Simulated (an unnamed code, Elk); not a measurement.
## Density of states of Ga

```
CELL_PARAMETERS angstrom
1.38300 -4.02650 0.00000
1.38300 4.02650 0.00000
-0.11745 0.00000 3.32993
ATOMIC_POSITIONS crystal
Ga 0.86900 0.13100 0.25000
Ga 0.13100 0.86900 0.75000
```

The structure is an experimental refinement, used without relaxation.

Theory: DFT, PBE, all-electron APW+lo, Dirac cores, scalar-relativistic bands (Elk 11.2.3 with local patches).

Settings: a Γ-centred 13×13×10 k mesh, Fermi–Dirac smearing of 0.0816 eV, R·Kmax = 8 on the mean sphere radius, lmax = 10, no spin polarisation; the unnamed code's LAPW agrees with Elk's plain run of this crystal in finding no gap (where the two part, Elk's levels and gaps are left out).

States per eV and cell, averaged over 0.6 eV, from -5.5 to 3.5 eV, with energies (bin centres) from the Fermi level; empty bins are left out. The partial columns, the largest 3 alone, are parts inside the muffin-tin spheres by angular momentum, or the part between the spheres (interstitial), summed over atoms of an element.

```json
{"E (eV)": "-5.3", "total": "0.57", "interstitial": "0.24", "Ga p": "0.07", "Ga s": "0.25"}
{"E (eV)": "-4.8", "total": "0.54", "interstitial": "0.23", "Ga p": "0.08", "Ga s": "0.22"}
{"E (eV)": "-4.2", "total": "0.57", "interstitial": "0.24", "Ga p": "0.10", "Ga s": "0.21"}
{"E (eV)": "-3.6", "total": "0.59", "interstitial": "0.26", "Ga p": "0.13", "Ga s": "0.19"}
{"E (eV)": "-3.0", "total": "0.67", "interstitial": "0.31", "Ga p": "0.17", "Ga s": "0.17"}
{"E (eV)": "-2.4", "total": "0.64", "interstitial": "0.31", "Ga p": "0.19", "Ga s": "0.12"}
{"E (eV)": "-1.9", "total": "0.76", "interstitial": "0.38", "Ga p": "0.25", "Ga s": "0.10"}
{"E (eV)": "-1.3", "total": "0.89", "interstitial": "0.44", "Ga p": "0.31", "Ga s": "0.12"}
{"E (eV)": "-0.7", "total": "0.73", "interstitial": "0.35", "Ga p": "0.25", "Ga s": "0.09"}
{"E (eV)": "-0.1", "total": "0.68", "interstitial": "0.32", "Ga p": "0.23", "Ga s": "0.10"}
{"E (eV)": "0.5", "total": "0.75", "interstitial": "0.34", "Ga p": "0.24", "Ga s": "0.13"}
{"E (eV)": "1.0", "total": "0.85", "interstitial": "0.39", "Ga p": "0.27", "Ga s": "0.14"}
{"E (eV)": "1.6", "total": "0.91", "interstitial": "0.43", "Ga p": "0.31", "Ga s": "0.12"}
{"E (eV)": "2.2", "total": "1.02", "interstitial": "0.48", "Ga p": "0.36", "Ga s": "0.12"}
{"E (eV)": "2.8", "total": "0.91", "interstitial": "0.42", "Ga p": "0.33", "Ga s": "0.10"}
{"E (eV)": "3.3", "total": "0.91", "interstitial": "0.42", "Ga p": "0.34", "Ga s": "0.09"}
```

Question: Which of the resolved shells contributes most within 0.3 eV of the Fermi level?

Answer: Ga p, with 34 % of all states there; Ga s follows with 15 %.

Wall times with 2 atoms in the input: unnamed code, 2.9 min on one thread (processor not recorded). Each time covers all that its run computed. Some hosts were shared, so the times are rough. The unnamed code was a development build.
